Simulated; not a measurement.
**YSb under changes of volume**

One of the cells (29.647 Å³/atom); the others are scaled copies at fixed shape and fractional positions:

```
Sb Y
1.0
     0.00000    3.09500    3.09500
     3.09500    0.00000    3.09500
     3.09500    3.09500    0.00000
Sb Y
1 1
Direct
  0.00000 0.00000 0.00000
  0.50000 0.50000 0.50000
```

- Program: an electronic-structure code
- Functional: PBEsol
- Potentials or basis: all-electron LAPW, scalar-relativistic
- Cutoff: 197 eV (chosen from the basis error)
- Basis error allowed: 0.0005 eV/atom
- k mesh: 8 × 8 × 8
- Occupations: fermi-dirac, width 0.05 eV
- Spin: no spin polarisation

```csv
volume (Å³/atom),energy over the lowest point (meV/atom),pressure (GPa)
27.868,4.19,1.9
28.461,0.00,0.4
29.054,1.00,-0.9
29.647,6.70,-2.1
30.240,?,?
30.833,30.38,-4.2
31.426,47.57,-5.1
```

Task: What does the run at 30.240 Å³/atom give?

Result: Energy over the lowest point 16.63 meV/atom; pressure -3.2 GPa.

Worked out: A Birch-Murnaghan fit of order 3 (a polynomial in V^(-2/3)) to the other rows has its minimum at 28.64 Å³/atom with B0 = V·E''(V) = 66 GPa and B' = 4.0. It gives 16.63 meV/atom at 30.240 Å³/atom, against the run's 16.63, and -dE/dV = -3.2 GPa, against -3.2.

Energies are extrapolated to zero smearing.

Cost: 7 timed runs behind this (PBEsol single point; inputs of 2 atoms) took 9.9 to 11 s of wall time each (median 10 s), on one thread of Arm Neoverse V1. Launch command: `dft run input.yaml --threads 1 --pin off --max-ram 3072MiB --backend cpu --events-out ev --progress --plain --runs-dir out`. The hosts were shared with other jobs. The program was a development build.
